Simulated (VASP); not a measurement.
# Deformation potentials: compounds in the zincblende structure

PBE, strained cells, VASP 6.6.1. Relative volume step: 0.01. Cutoff, mesh and other numerical settings are chosen for each system.

| System | Gap against ln V (eV) | Direct gap at Γ against ln V (eV) | Gap under pressure, all axes scaled alike (meV/GPa) | b, tetragonal strain (eV) |
|---|---|---|---|---|
| BN | -1.05 | -4.76 | 2.8 | -3.27 |
| GaN | -6.45 | -6.45 | 37.7 | -1.52 |
| SiC | 0.82 | -11.70 | -3.9 | -2.25 |
| InP | -5.46 | -5.46 | 91.1 | -1.51 |
| ZnS | -4.33 | -4.33 | 62.0 | -1.15 |
| BAs | 1.03 | -1.22 | -7.8 | -3.18 |
| AlAs | 1.63 | -7.77 | -24.2 | -1.61 |
| CaSe | -3.02 | -3.41 | 92.8 | -0.42 |
| CdSe | -2.09 | -2.09 | 45.4 | -0.99 |
| BeTe | 2.37 | -0.32 | -42.0 | -1.77 |
| CdTe | -2.96 | -2.96 | 81.2 | -1.03 |

Limits: Spin-orbit coupling is left out, which matters most with heavy elements.

## Input for InP

INCAR.step1:
```
PREC = Accurate
ENCUT = 390
EDIFF = 1E-7
ISMEAR = 0
SIGMA = 0.05
ALGO = Normal
LREAL = F
LASPH = T
NELM = 100
LWAVE = F
LCHARG = F
IBRION = 2
NSW = 30
ISIF = 3
EDIFFG = -0.005
KPAR = 4
```

INCAR.step2:
```
PREC = Accurate
ENCUT = 410
EDIFF = 1E-6
ISMEAR = 0
SIGMA = 0.05
ALGO = Normal
LREAL = F
LASPH = T
NELM = 100
LWAVE = F
LCHARG = F
KPAR = 4
```

INCAR.step7, as INCAR.step2 but for:
```
+ IBRION = 2
+ NSW = 15
+ EDIFFG = -0.005
```

KPOINTS.step1:
```
k-points
0
Gamma
  7 7 7
```

KPOINTS.step2:
```
Automatic mesh
0
Gamma
  10 10 10
  0 0 0
```

POSCAR.step1:
```
InP
1.0
    0.0000000000      2.9305000000      2.9305000000
    2.9305000000      0.0000000000      2.9305000000
    2.9305000000      2.9305000000      0.0000000000
In P
1 1
Direct
    0.0000000000      0.0000000000      0.0000000000
    0.2500000000      0.2500000000      0.2500000000
```

POSCAR.step2:
```
InP
1.0
    0.0000000000      2.9772340684      2.9772340684
    2.9772340684      0.0000000000      2.9772340684
    2.9772340684      2.9772340684      0.0000000000
In P
1 1
Direct
    0.0000000000      0.0000000000      0.0000000000
    0.2500000000      0.2500000000      0.2500000000
```

POSCAR.step3:
```
InP
1.0
    0.0000000000      2.9871252841      2.9871252841
    2.9871252841      0.0000000000      2.9871252841
    2.9871252841      2.9871252841      0.0000000000
In P
1 1
Direct
    0.0000000000      0.0000000000      0.0000000000
    0.2500000000      0.2500000000      0.2500000000
```

POSCAR.step4:
```
InP
1.0
    0.0000000000      2.9672766894      2.9672766894
    2.9672766894      0.0000000000      2.9672766894
    2.9672766894      2.9672766894      0.0000000000
In P
1 1
Direct
    0.0000000000      0.0000000000      0.0000000000
    0.2500000000      0.2500000000      0.2500000000
```

POSCAR.step5:
```
InP
1.0
    0.0000000000      2.9697909832      2.9921202387
    2.9697909832      0.0000000000      2.9921202387
    2.9697909832      2.9697909832      0.0000000000
In P
1 1
Direct
    0.0000000000      0.0000000000      0.0000000000
    0.2500000000      0.2500000000      0.2500000000
```

POSCAR.step6:
```
InP
1.0
    0.0000000000      2.9846771535      2.9623478980
    2.9846771535      0.0000000000      2.9623478980
    2.9846771535      2.9846771535      0.0000000000
In P
1 1
Direct
    0.0000000000      0.0000000000      0.0000000000
    0.2500000000      0.2500000000      0.2500000000
```

POSCAR.step7:
```
InP
1.0
    0.0148861703      2.9846771535      2.9846771535
    2.9846771535      0.0148861703      2.9846771535
    2.9846771535      2.9846771535      0.0148861703
In P
1 1
Direct
    0.0000000000      0.0000000000      0.0000000000
    0.2500000000      0.2500000000      0.2500000000
```

POSCAR.step8:
```
InP
1.0
   -0.0148861703      2.9697909832      2.9697909832
    2.9697909832     -0.0148861703      2.9697909832
    2.9697909832      2.9697909832     -0.0148861703
In P
1 1
Direct
    0.0000000000      0.0000000000      0.0000000000
    0.2500000000      0.2500000000      0.2500000000
```

Commands (each step's output is kept before the next begins):
```
cat potpaw_PBE.64/In_d/POTCAR potpaw_PBE.64/P/POTCAR > POTCAR
cp INCAR.step1 INCAR
cp KPOINTS.step1 KPOINTS
cp POSCAR.step1 POSCAR
mpirun -np 4 vasp_std > vasp.out
rm WAVECAR CHG
cp INCAR.step2 INCAR
cp KPOINTS.step2 KPOINTS
cp POSCAR.step2 POSCAR
mpirun -np 4 vasp_std > vasp.out
rm WAVECAR CHG
cp POSCAR.step3 POSCAR
mpirun -np 4 vasp_std > vasp.out
rm WAVECAR CHG
cp POSCAR.step4 POSCAR
mpirun -np 4 vasp_std > vasp.out
rm WAVECAR CHG
cp POSCAR.step5 POSCAR
mpirun -np 4 vasp_std > vasp.out
rm WAVECAR CHG
cp POSCAR.step6 POSCAR
mpirun -np 4 vasp_std > vasp.out
rm WAVECAR CHG
cp INCAR.step7 INCAR
cp POSCAR.step7 POSCAR
mpirun -np 4 vasp_std > vasp.out
rm WAVECAR CHG
cp POSCAR.step8 POSCAR
mpirun -np 4 vasp_std > vasp.out
```

Cost: 11 timed runs behind this (inputs of 2 atoms) took 44 s to 4.1 min of wall time each (median 1.9 min), on 4 to 8 MPI ranks of various AMD EPYC and Intel Xeon processors. The hosts were shared with other jobs.
